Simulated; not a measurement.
# CuO (P1): single point with PBE

Aim: the single point of CuO with PBE.

Everything below comes from runs of the program. Logs are shortened: lines on timing, memory, paths and dates and some standing lists are left out, and cuts for length are marked.

## Step 1: The structure

The typed cell holds 8 atoms: a = 2.900 Å, b = 5.129 Å, c = 5.643 Å, α = 93.94°, β = 101.64°, γ = 97.69°.

## Step 2: Single point, PBE

Input file input.yaml:

```yaml
crystal:
  lattice:
    - [-2.34185, 1.7113, 0.0]
    - [0.85003, 0.0, -5.05787]
    - [-2.34185, -5.1339, 0.0]
  atoms:
    - { symbol: Cu, position: [0.24799691, 0.00060149, 0.24329664] }
    - { symbol: Cu, position: [0.74799691, 0.00060149, 0.74329664] }
    - { symbol: Cu, position: [0.99799691, 0.50060149, 0.49329664] }
    - { symbol: Cu, position: [0.49799691, 0.50060149, 0.99329664] }
    - { symbol: O, position: [0.70719691, 0.75060149, 0.28409664] }
    - { symbol: O, position: [0.20719691, 0.75060149, 0.78409664] }
    - { symbol: O, position: [0.78879691, 0.25060149, 0.20249664] }
    - { symbol: O, position: [0.30482166, 0.24578955, 0.75612355] }
hamiltonian:
  xc: pbe
  pseudopotentials: { kind: paw }
kpoints:
  mp_grid: { grid: [7, 4, 4] }
scf:
  occupations: { method: fermi_dirac, width: 0.05 }
output:
  forces: true
  stress: true
  eigenvalues: true
  write_density: true
  write_potential: true
  elf: true
  volumetric_format: npy
```

Potentials or basis: built-in PAW.

The run is started by

```bash
dft run input.yaml --threads 4 --pin off --max-ram 11264MiB --backend cpu --events-out ev --progress --plain --runs-dir out
```

Log:

```text
Warning: RAYON_NUM_THREADS=4 ignored (pool sized by the plan → 4); use --threads N
Engine: dft, aarch64-unknown-linux-gnu
Pseudopotentials: kind: paw
Pseudopotential: Cu, paw, valence charge 19, recommended cutoff 420 eV (normal), Cu.paw
Pseudopotential: O, paw, valence charge 6, recommended cutoff 420 eV (normal), O.paw
Functional definition: PBE
  parameter kappa = 0.804
  parameter beta = 0.06672455060314922
  exchange = pbe_x(kappa = kappa, mu = beta*pi^2/3)
  correlation = pbe_c(beta = beta)
Crystal: 8 atoms, lattice volume = 81.080 Å³
Basis set: ecut = 420 eV, 1581 PW (Γ), exchange–correlation on 40×72×80 points (8 copies of the dense FFT grid, shifted against one another)
Bands: 60, of which v1, the nominal top of the filled ones, is band 50 counted from 1 (49 counted from 0)
Symmetry: 1 space group operations
Space group: P1 (ITA 1), of the structure as read, at distance tolerance 4.3e-5 Å
k-points: 58 of 112 (time reversal used)
Non-local potential: Cu, projectors of the file, l = 0: 3, l = 1: 2, l = 2: 3, l = 3: 1
Non-local potential: O, projectors of the file, l = 0: 2, l = 1: 2, l = 2: 1
PAW form: soft (Blöchl's): semilocal exchange-correlation on the pseudo side does not see the compensation charge
PAW one-centre angular grid: Cu, 590 points (default); XC on 64 Gauss nodes
PAW one-centre angular grid: O, 110 points (default); XC on 64 Gauss nodes
Initial density: superposition of atomic densities (neutral atoms: chi_scale 0, normalization atom), corrected by the library's trained network
Initial wavefunctions: pseudopotential atomic-orbital guess
Functional: x = pbe(κ = 0.804, μ = 0.2195149727645171), c = pbe(β = 0.06672455060314922)
SCF iter   1: F=—  HF=-28764.407380 eV  |F-HF|=—  |Δ(HF+E_count)|=         —  Δρ=5.49e-3  dr2=1.16e-2  ethr=1.77e-3  ⟨swp⟩=5.7  Hψ=11025  notcnv=0  defer=67
preconditioner: auto → Kerker (q_TF=auto, 2.825 Å⁻¹)  [metal: Δε(μ)=0.038 eV  Ē_g=11.255 eV  σ=0.050 eV  W_gap=0.18  n_scr=34 (ndim 8)  ℏωp=34.0 eV  f_vac=0.000  D(μ)=3.45/eV (n_scr^D=32)]
SCF iter   2: F=—  HF=-28764.406138 eV  |F-HF|=—  |Δ(HF+E_count)|=   1.24e-3  Δρ=2.45e-3  dr2=2.16e-3  ethr=1.16e-5  ⟨swp⟩=2.0  Hψ=5737  notcnv=0  defer=138
SCF iter   3: F=—  HF=-28764.405870 eV  |F-HF|=—  |Δ(HF+E_count)|=   2.68e-4  Δρ=1.16e-3  dr2=1.25e-3  ethr=2.16e-6  ⟨swp⟩=2.0  Hψ=5906  notcnv=0  defer=138
SCF iter   4: F=—  HF=-28764.405803 eV  |F-HF|=—  |Δ(HF+E_count)|=   6.65e-5  Δρ=3.01e-4  dr2=1.55e-4  ethr=1.25e-6  ⟨swp⟩=1.0  Hψ=3291  notcnv=0  defer=138
SCF iter   5: F=—  HF=-28764.405793 eV  |F-HF|=—  |Δ(HF+E_count)|=   1.05e-5  Δρ=1.61e-4  dr2=3.78e-5  ethr=1.55e-7  ⟨swp⟩=1.1  Hψ=3412  notcnv=0  defer=138
SCF iter   6: F=—  HF=-28764.405700 eV  |F-HF|=—  |Δ(HF+E_count)|=   9.30e-5  Δρ=6.82e-5  dr2=6.40e-6  ethr=3.78e-8  ⟨swp⟩=1.0  Hψ=3291  notcnv=0  defer=138
SCF iter   7: F=—  HF=-28764.405699 eV  |F-HF|=—  |Δ(HF+E_count)|=   3.28e-7  Δρ=4.82e-5  dr2=1.59e-6  ethr=6.40e-9  ⟨swp⟩=1.0  Hψ=3292  notcnv=0  defer=138
SCF iter   8: F=—  HF=-28764.405699 eV  |F-HF|=—  |Δ(HF+E_count)|=   1.56e-7  Δρ=2.52e-5  dr2=8.07e-7  ethr=1.59e-9  ⟨swp⟩=2.2  Hψ=4556  notcnv=0  defer=138
SCF iter   9: F=-28764.405699 eV  HF=-28764.405699 eV  |F-HF|=6.38e-8  |Δ(HF+E_count)|=   3.97e-8  Δρ=8.02e-6  dr2=6.03e-8  ethr=1.00e-10  ⟨swp⟩=10.4  Hψ=23013  notcnv=0
SCF 1 converged in 9 iterations: F = -28764.405699 eV  dr2 = 6.03e-8
SCF converged after 9 iterations
Free energy (F): -28764.405699 eV
Harris-Foulkes:  -28764.405699 eV  (|F-HF|=6.38e-8)
Internal energy: -28764.375769 eV  (E = F + TS)
E sigma→0 (E₀):  -28764.390734 eV
Entropy (-TS):   -0.029931 eV (-3.741 meV/atom)
Fermi energy:    12.276698 eV
--- Per-component energies (eV) ---
  E_band       = -1711.949438
  E_kinetic    = 1888.135311
  E_local      = -19392.326126  (includes V_loc(G=0)·N_el)
  E_nonlocal   = 1756.975663
  E_hartree    = 8403.227902
  E_xc         = -648.509874
  E_vxc        = -832.574419  (∫ρ·V_xc dr)
  E_paw        = -7278.180452  (= ΣΔE_a)
  E_vpaw       = -1938.630192  (= ΣTr[D̂ρ^β])
  E_aug_tail   = 0.011005  (compensation charges beyond the density's cutoff)
  E_ewald      = -13493.709196
  E_smearing   = -0.029931  (= −TS)
  E_closure    = -0.000000  (closes the sum)
  Σ components = -28764.405699   (vs F -28764.405699, Δ=0.00e0)
--- Forces (eV/Å), atoms counted from 1 ---
  atom   1  Cu    -0.02945510     0.04457486    -0.03557471
  atom   2  Cu    -0.15458365    -0.49555720     0.35539598
  atom   3  Cu    -0.38750362    -0.23425710     0.41253347
  atom   4  Cu    -1.08628378    -1.34363042    -1.53553857
  atom   5  O      0.14333432     0.34580242    -0.16232034
  atom   6  O      0.17230383     0.50019611     0.25816856
  atom   7  O     -0.38455286    -0.67496207     0.00522611
  atom   8  O      1.72672891     1.85783272     0.70210525
  max |Σ_I F_I| component: 1.19e-5 eV/Å
--- Stress (GPa, compression-positive) ---
        7.670764       1.105048       1.656115
        1.105047       9.380295       2.322738
        1.656115       2.322738       9.719368
  P = ⅓ Tr σ = 8.9235 GPa (89.235 kbar)
--- Band table (eV; the first three rows and the last of 58) ---
  k-point 0: bands = ["-100.6170", "-100.4036", "-100.3586", "-100.1104", "-58.2390", "-58.0756", "-57.9500", "-57.9024", "-57.8900", "-57.8524", "-57.6551", "-57.6483", "-57.5561", "-57.4838", "-57.4593", "-57.2719", "-7.8267", "-6.9889", "-6.4437", "-6.1589", "3.9445", "4.8346", "5.2008", "6.3909", "6.5844", "6.9099", "7.0254", "7.7732", "7.8253", "8.6524", "8.9100", "9.0461", "9.2002", "9.3258", "9.4752", "9.5923", "9.6592", "9.7534", "9.8639", "9.9141", "9.9963", "10.0674", "10.1209", "10.2667", "10.5250", "10.7279", "10.7692", "10.8497", "12.3625", "12.4854", "12.5973", "13.2320", "13.9856", "16.7516", "17.9666", "18.5292", "19.5010", "20.4448", "23.4717", "23.5827"]
  k-point 1: bands = ["-100.6170", "-100.4036", "-100.3587", "-100.1104", "-58.2390", "-58.0756", "-57.9500", "-57.9024", "-57.8900", "-57.8524", "-57.6551", "-57.6484", "-57.5561", "-57.4832", "-57.4599", "-57.2719", "-7.7330", "-7.1094", "-6.4076", "-6.1929", "4.1041", "4.9498", "5.3153", "6.3772", "6.5715", "6.8683", "7.0245", "7.6998", "7.8956", "8.0830", "8.6686", "9.0399", "9.2178", "9.3251", "9.5516", "9.5885", "9.6672", "9.8204", "9.8963", "9.9650", "10.0782", "10.1045", "10.1982", "10.2711", "10.4787", "10.6452", "10.7130", "10.7821", "12.2449", "12.4147", "12.6875", "13.1208", "14.5498", "16.9904", "17.6427", "18.9311", "20.0188", "20.5681", "22.1545", "24.3611"]
  k-point 2: bands = ["-100.6170", "-100.4036", "-100.3587", "-100.1104", "-58.2390", "-58.0755", "-57.9500", "-57.9024", "-57.8900", "-57.8524", "-57.6551", "-57.6484", "-57.5561", "-57.4827", "-57.4605", "-57.2719", "-7.5783", "-7.2892", "-6.3565", "-6.2436", "4.3917", "4.6954", "6.0723", "6.3819", "6.5644", "6.6200", "6.8307", "7.0370", "8.0117", "8.4263", "8.4847", "8.7424", "9.2476", "9.3762", "9.4461", "9.6015", "9.7401", "9.8097", "9.9196", "9.9555", "10.1195", "10.1506", "10.2102", "10.4203", "10.4557", "10.5421", "10.6541", "10.7315", "12.1233", "12.3325", "12.7875", "13.0053", "15.5938", "16.0797", "18.3093", "19.3708", "20.0268", "20.8848", "22.0222", "22.6697"]
  k-point 57: bands = ["-100.6164", "-100.4029", "-100.3580", "-100.1098", "-58.2383", "-58.0768", "-57.9621", "-57.9026", "-57.9019", "-57.8512", "-57.6636", "-57.6477", "-57.5570", "-57.4824", "-57.4589", "-57.2809", "-7.0093", "-6.4884", "-6.3024", "-6.1622", "5.0487", "5.1844", "5.5671", "5.9872", "6.0889", "6.2955", "6.6395", "6.8981", "7.0727", "7.5033", "7.8077", "8.2753", "9.2983", "9.5180", "9.7406", "9.8036", "9.8402", "9.9077", "9.9506", "10.0502", "10.0894", "10.1358", "10.3367", "10.3990", "10.5579", "10.7227", "10.8968", "10.9720", "11.2765", "12.1056", "12.7052", "12.9886", "16.4903", "17.2052", "18.4709", "18.9576", "19.9823", "20.4664", "21.6344", "22.7011"]
```

rho_z.tsv:

```text
# z_ang	rho[e/angstrom^3]
# format = dft-planar-average/11
# lattice	-2.341850000	1.711300000	0.000000000
# lattice	0.850030000	0.000000000	-5.057870000
# lattice	-2.341850000	-5.133900000	0.000000000
# sites	8
# site	29	-1.150024516	-0.824663508	-0.003042258
# site	29	-3.491874516	-2.535963508	-0.003042258
# site	29	-3.066859516	-0.824663508	-2.531977258
# site	29	-3.066859516	-4.247263508	-2.531977258
# site	8	-1.683427016	-0.248297668	-3.796444758
# site	8	-1.683427016	-3.670897668	-3.796444758
# site	8	-2.108442016	0.310270652	-1.267509758
# site	8	-2.275646049	-3.360221387	-1.243171591
0.000000	1.843494e0
0.141070	1.473999e0
0.282140	9.481953e-1
0.423210	5.935750e-1
0.564280	4.776577e-1
0.705350	5.573089e-1
0.846420	8.052697e-1
0.987490	1.234352e0
1.128560	1.835180e0
1.269630	2.398733e0
1.410700	2.533974e0
1.551770	2.124087e0
1.692840	1.497150e0
1.833910	9.803404e-1
1.974980	6.524020e-1
2.116050	4.947414e-1
2.257120	5.150462e-1
2.398190	7.563145e-1
2.539260	1.225261e0
2.680330	1.716855e0
2.821400	1.834757e0
2.962470	1.458380e0
3.103540	9.180141e-1
3.244610	5.376647e-1
3.385680	3.811174e-1
3.526750	4.047784e-1
3.667820	6.037415e-1
3.808890	1.033620e0
3.949960	1.703521e0
4.091030	2.379538e0
4.232100	2.631836e0
4.373170	2.307125e0
4.514240	1.703387e0
4.655310	1.150825e0
4.796380	7.670012e-1
4.937450	5.644417e-1
5.078520	5.548086e-1
5.219590	7.768481e-1
5.360660	1.235231e0
5.501730	1.723516e0
```

Run time: 7.5 s. Hardware: 4 threads of Arm Neoverse V2, shared host; peak memory 0.52 GiB.

Results:

* Free energy: -28764.4057 eV
* Pressure: 8.9 GPa
* Largest force: 2.632 eV/Å
* Band gap on the k mesh: none (metal or under the smearing width)

Forces in eV/Å, atoms in the order of the input:
```
Cu  -0.029  0.045 -0.036
Cu  -0.155 -0.496  0.355
Cu  -0.388 -0.234  0.413
Cu  -1.086 -1.344 -1.536
O    0.143  0.346 -0.162
O    0.172  0.500  0.258
O   -0.385 -0.675  0.005
O    1.727  1.858  0.702
```

Caveat: the pressure holds a Pulay correction of +0.7 GPa for the finite cutoff; the run has no spin polarisation; semilocal functionals often make such compounds metallic where correlation or magnetic order opens a gap, which also shifts bond lengths; forces of over 1 eV/Å show positions far from the minimum, so gaps and moduli don't describe the material at rest. With open d or f shells a metallic result of PBE can be an artefact of self-interaction; +U or a hybrid may open a gap.
